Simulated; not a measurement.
The following input was run with an electronic-structure code.

```yaml
crystal:
  lattice:
    - [0.0, 2.913847485, 2.913847485]
    - [2.913847485, 0.0, 2.913847485]
    - [2.913847485, 2.913847485, 0.0]
  atoms:
    - { symbol: Ga, position: [0.25, 0.25, 0.25] }
    - { symbol: Ga, position: [0.75, 0.75, 0.75] }
    - { symbol: Au, position: [0.0, 0.0, 0.0] }
basis:
  ecutwfc: 420
kpoints:
  mp_grid: { grid: [12, 12, 12] }
hamiltonian:
  xc: pbesol
scf:
  occupations: { method: gaussian, width: 0.1 }
output:
  forces: true
  stress: true
  eigenvalues: true
```

Command:
```bash
dft run input.yaml --threads 1 --pin off --max-ram 1331MiB --backend cpu --events-out ev --progress --plain --runs-dir out
```

Theory: DFT PBEsol, scalar-relativistic, plane waves, PAW.

From the run's log, abridged:

```
Pseudopotentials: kind: paw
Pseudopotential: Ga, paw, valence charge 13, recommended cutoff 420 eV (normal)
Pseudopotential: Au, paw, valence charge 19, recommended cutoff 420 eV (normal)
Functional definition: PBEsol
Crystal: 3 atoms, lattice volume = 49.480 Å³
Basis set: ecut = 420 eV, 941 PW (Γ), exchange–correlation on 60×60×60 points (8 copies of the dense FFT grid, shifted against one another)
Bands: 27, of which v1, the nominal top of the filled ones, is band 23 counted from 1 (22 counted from 0)
Symmetry: 48 space group operations
Space group: Fm-3m (ITA 225), of the structure as read, at distance tolerance 3.7e-5 Å
k-points: 72 of 1728
Initial density: superposition of atomic densities (neutral atoms: chi_scale 0, normalization atom), corrected by the library's trained network
Initial wavefunctions: pseudopotential atomic-orbital guess
Functional: x = pbesol(κ = 0.804, μ = 0.12345679), c = pbesol(β = 0.046)
SCF iter   1: F=—  HF=-20493.945281 eV  |F-HF|=—  |Δ(HF+E_count)|=         —  Δρ=3.81e-3  dr2=6.73e-3  ethr=1.77e-3  ⟨swp⟩=5.3  Hψ=7375  notcnv=0
SCF iter   2: F=—  HF=-20493.946369 eV  |F-HF|=—  |Δ(HF+E_count)|=   1.09e-3  Δρ=3.23e-3  dr2=4.76e-3  ethr=1.50e-5  ⟨swp⟩=2.0  Hψ=4091  notcnv=0
SCF iter   3: F=—  HF=-20493.944641 eV  |F-HF|=—  |Δ(HF+E_count)|=   1.73e-3  Δρ=5.27e-4  dr2=7.12e-5  ethr=1.06e-5  ⟨swp⟩=2.0  Hψ=3439  notcnv=0
SCF iter   4: F=—  HF=-20493.944629 eV  |F-HF|=—  |Δ(HF+E_count)|=   1.21e-5  Δρ=2.11e-4  dr2=1.99e-5  ethr=1.58e-7  ⟨swp⟩=2.0  Hψ=3431  notcnv=0
SCF iter   5: F=—  HF=-20493.944620 eV  |F-HF|=—  |Δ(HF+E_count)|=   9.10e-6  Δρ=3.82e-5  dr2=6.28e-7  ethr=4.42e-8  ⟨swp⟩=2.0  Hψ=3230  notcnv=0
SCF iter   6: F=-20493.944620 eV  HF=-20493.944620 eV  |F-HF|=1.30e-9  |Δ(HF+E_count)|=   3.02e-7  Δρ=5.21e-6  dr2=7.98e-9  ethr=2.22e-10  ⟨swp⟩=6.3  Hψ=8684  notcnv=0
SCF 1 converged in 6 iterations: F = -20493.944620 eV  dr2 = 7.98e-9
SCF converged after 6 iterations
Free energy (F): -20493.944620 eV
Harris-Foulkes:  -20493.944620 eV  (|F-HF|=1.30e-9)
Internal energy: -20493.939534 eV  (E = F + TS)
E sigma→0 (E₀):  -20493.942077 eV
Entropy (-TS):   -0.005086 eV (-1.695 meV/atom)
Fermi energy:    15.050874 eV
--- Per-component energies (eV) ---
  E_band       = -290.749696
  E_kinetic    = 842.140911
  E_local      = -5599.771347  (includes V_loc(G=0)·N_el)
  E_nonlocal   = 924.605219
  E_hartree    = 2560.687992
  E_xc         = -368.358992
  E_vxc        = -397.107327  (∫ρ·V_xc dr)
  E_paw        = -13461.973299  (= ΣΔE_a)
  E_vpaw       = -1181.994319  (= ΣTr[D̂ρ^β])
  E_aug_tail   = 0.001138  (compensation charges beyond the density's cutoff)
  E_ewald      = -5393.306590
  E_core_change = 2.035435  (= ΣΔE_core)
  E_smearing   = -0.005086  (= −TS)
--- Forces (eV/Å), atoms counted from 1 ---
  atom   1  Ga     0.00000000     0.00000000     0.00000000
  atom   2  Ga     0.00000000     0.00000000     0.00000000
  atom   3  Au     0.00000000     0.00000000     0.00000000
--- Stress (GPa, compression-positive) ---
       16.107528       0.000000       0.000000
        0.000000      16.107528       0.000000
        0.000000       0.000000      16.107528
  P = ⅓ Tr σ = 16.1075 GPa (161.075 kbar)
--- Band table (eV; the first three rows and the last of 72) ---
  k-point 0: bands = ["-92.2890", "-43.6710", "-43.6710", "-43.6710", "-0.3422", "-0.3422", "-0.2225", "-0.2225", "-0.2225", "-0.0256", "-0.0256", "-0.0256", "0.1390", "0.1390", "2.9059", "8.0318", "8.0318", "8.0318", "9.3856", "9.3856", "15.0601", "19.1376", "19.1376", "19.1376", "19.4680", "19.4680", "19.4680"]
  k-point 1: bands = ["-92.2890", "-43.6711", "-43.6710", "-43.6710", "-0.3337", "-0.3337", "-0.2262", "-0.2193", "-0.2193", "-0.0288", "-0.0288", "-0.0246", "0.1303", "0.1303", "3.0080", "7.9537", "8.0672", "8.0672", "9.3714", "9.3714", "15.0636", "17.5266", "18.4361", "18.4361", "20.0399", "20.0399", "20.3242"]
  k-point 2: bands = ["-92.2890", "-43.6715", "-43.6711", "-43.6711", "-0.3092", "-0.3092", "-0.2324", "-0.2100", "-0.2100", "-0.0381", "-0.0381", "-0.0258", "0.1053", "0.1053", "3.3090", "7.7544", "8.1612", "8.1612", "9.3405", "9.3405", "14.4550", "16.5239", "17.6203", "17.6203", "19.9290", "20.1016", "20.1016"]
  k-point 71: bands = ["-92.2890", "-43.6723", "-43.6723", "-43.6717", "-0.2417", "-0.2294", "-0.2294", "-0.1832", "-0.1119", "-0.1119", "-0.0997", "-0.0314", "0.0101", "0.0101", "7.0340", "7.0340", "8.3322", "8.3752", "9.1911", "9.8166", "10.4966", "10.4966", "12.5961", "19.2655", "19.2655", "21.4788", "21.7174"]
```

The run converged.

Spin–orbit coupling is left out, which can shift energies with elements as heavy as these.

Timing: the PBEsol single point behind this (3 atoms in its input) took 9.8 s of wall time on one thread (processor not recorded). The program was a development build.
